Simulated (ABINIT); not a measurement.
A run of ABINIT 10.8.3 (patched build) is set up as follows.

The input run.abi:

```
# Pseudopotentials
pp_dirpath "./"
pseudos "Pt.upf, Ni.upf"

# Structure
acell 3*1.0
rprim
     5.0794820046     0.0000000000     0.0000000000
     0.0000000000     5.0794820046     0.0000000000
     0.0000000000     0.0000000000     6.7173396298
ntypat 2
znucl 78 28
natom 2
typat 1 2
xred
     0.0000000000     0.0000000000     0.0000000000
     0.5000000000     0.5000000000     0.5000000000
chkprim 0
chksymtnons 0
tolsym 1.0e-6

# Plane-wave basis
ecut 49.0

# k points
kptopt 1
ngkpt 8 8 6
nshiftk 1
shiftk 0.0 0.0 0.0

# Exchange and correlation
ixc -116133

# Bands and occupations
nband 23
occopt 3
tsmear 0.00183747

# Spin
nsppol 2
spinat
     0.0000000000     0.0000000000     0.0000000000
     0.0000000000     0.0000000000     1.0000000000

# SCF cycle
nstep 100
tolvrs 1.0e-10

# Output
iomode 3
prtwf 0
prtden 0
prteig 0
prtebands 0
enunit 2
```

Potentials or basis: PseudoDojo NC SR PBEsol v0.4.1 standard.

Command:

```bash
$ mpirun --bind-to none -np 4 abinit run.abi > log 2>&1
```

(1) Predict the pressure.

(2) Estimate the site moments.

(3) What does it give for the band gap on the k mesh?

(4) Estimate the net moment.

Results:

(1) 0.0 GPa.

(2) Pt +0.35; Ni +0.79 μB.

(3) none (metal or under the smearing width).

(4) 1.13 μB per cell.

Caveat: small starting moments can end in a higher magnetic state in this program.

Time and hardware: the PBEsol single point behind this (2 atoms in its input) needed 99 s of wall time on 4 MPI ranks of Arm Neoverse V2. The host was shared, so the time is rough.
